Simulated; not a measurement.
# LaP: one contact scaled

An exercise on one series of results from a longer session: the logs are not shown, and one member is left open.

Computed with an electronic-structure code (DFT PBE, with the methods named in each step, unless a step's input says otherwise).

## The system as given

The structure is cubic, space group Fm-3m (No. 225). The conventional cell has a = 6.025 Å, b = 6.025 Å, c = 6.025 Å, α = 90.00°, β = 90.00°, γ = 90.00°. La (site symmetry m-3m) is surrounded by 6 P at 3.01 Å. P (site symmetry m-3m) is surrounded by 6 La at 3.01 Å.

Coordinates:

```
CELL_PARAMETERS angstrom
0.00000 3.01250 3.01250
3.01250 0.00000 3.01250
3.01250 3.01250 0.00000
ATOMIC_POSITIONS crystal
La 0.00000 0.00000 0.00000
P 0.50000 0.50000 0.50000
```

Atoms are numbered in the order of the input: La1, P2.

The first run:

File input.yaml:

```yaml
crystal:
  lattice:
    - [0.0, 3.0125, 3.0125]
    - [3.0125, 0.0, 3.0125]
    - [3.0125, 3.0125, 0.0]
  atoms:
    - { symbol: La, position: [0.0, 0.0, 0.0] }
    - { symbol: P, position: [0.5, 0.5, 0.5] }
kpoints:
  mp_grid: { grid: [9, 9, 9] }
scf:
  occupations: { method: fermi_dirac, width: 0.05 }
hamiltonian:
  xc: pbe
  pseudopotentials: { kind: paw }
output:
  forces: true
  stress: true
  eigenvalues: true
  populations: true
  write_density: true
  write_potential: true
  elf: true
  volumetric_format: npy
```

The run is started by

```bash
$ dft run input.yaml --threads 1 --pin off --max-ram 2048MiB --backend cpu --events-out ev --progress --plain --runs-dir out
```

Among the steps run: Shortest bond scaled by 1, PAW; Shortest bond scaled by 1.1, PAW; Shortest bond scaled by 0.94, PAW; Shortest bond scaled by 0.82, PAW; Shortest bond scaled by 0.64, PAW; Shortest bond scaled by 0.64, PAW (source dft).

One table of the session follows, with a row left open; its other results are not shown here.

```
             method  length (Å)  F from the given length (eV/cell)  force along the bond (eV/Å)  pressure (GPa)  largest force (eV/Å)
                PAW       1.928                              6.419                       21.267           37.67                21.267
                PAW       2.470                              0.741                        3.793            7.67                 3.793
                PAW       2.832                                  ?                            ?               ?                     ?
                PAW       3.013                              0.000                        0.000            1.03                 0.000
                PAW       3.314                              0.160                       -1.315            2.70                 1.315
PAW (source dft)       1.928                                  –                       21.190           37.55                21.190
```

Estimate the missing values for PAW, 2.832.

As computed: F from the given length (eV/cell): 0.047; force along the bond (eV/Å): 0.608; pressure (GPa): 1.55; largest force (eV/Å): 0.608.

Time and hardware: 6 timed runs behind this (inputs of 2 atoms) took 2.5 to 18 s of wall time each (median 8.1 s), on one thread of Arm Neoverse V1. The hosts were shared, so the times are rough. The program was a development build.
